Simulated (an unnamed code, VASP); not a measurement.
**ZrN in VASP and in the unnamed code**

```
CELL_PARAMETERS angstrom
3.18725 0.00000 0.00000
-1.59362 2.76024 0.00000
0.00000 0.00000 5.49017
ATOMIC_POSITIONS crystal
Zr 0.66667 0.33333 0.75000
Zr 0.33333 0.66667 0.25000
N 0.00000 0.00000 0.50000
N 0.00000 0.00000 0.00000
```

The cell comes from a database or a generator and needn't be the stable form of this composition.

Alike in both runs: task single point; functional PBE; k mesh 10 × 10 × 5; occupations fermi-dirac, width 0.05 eV; no spin polarisation.

```csv
,VASP,unnamed code
version,VASP 6.6.1,unnamed code
potentials or method,"VASP PAW PBE potentials, release 64 (Zr_sv, N)",unnamed-code PAW
plane-wave cutoff (eV),520,420
valence electrons in the cell,34,34
```

The unnamed code gave:

```
gap on the k mesh at the Fermi level (eV)       : none
pressure (GPa)                                  : 0.9
largest component of the traceless stress (GPa) : 0.14
```

Task: Estimate VASP's values.

Result: gap on the k mesh at the Fermi level (eV): none; pressure (GPa): 1.2; largest component of the traceless stress (GPa): 0.14.

A gap of «none» marks a metal or a gap that the smearing closes.

Caveats: the pressure holds a Pulay correction of +0.4 GPa for the finite cutoff (unnamed code).

Cost of the runs:

|  | VASP | unnamed code |
| --- | --- | --- |
| wall time | not given | 3 s |
| run on | 1 core | 2 threads |
| processor | AMD EPYC 7R43 (Zen 3) | Intel Xeon at 2.7 GHz |
| launch command | `mpirun -np 1 vasp_std > vasp.out` | `dft run input.yaml --threads 2 --pin off --max-ram 5120MiB --backend cpu --events-out ev --progress --plain --runs-dir out` |

Each time is that of a single run on a shared host, so it is rough. A time includes anything else that the run computed. The unnamed code was a development build. These times show the scale of the cost.
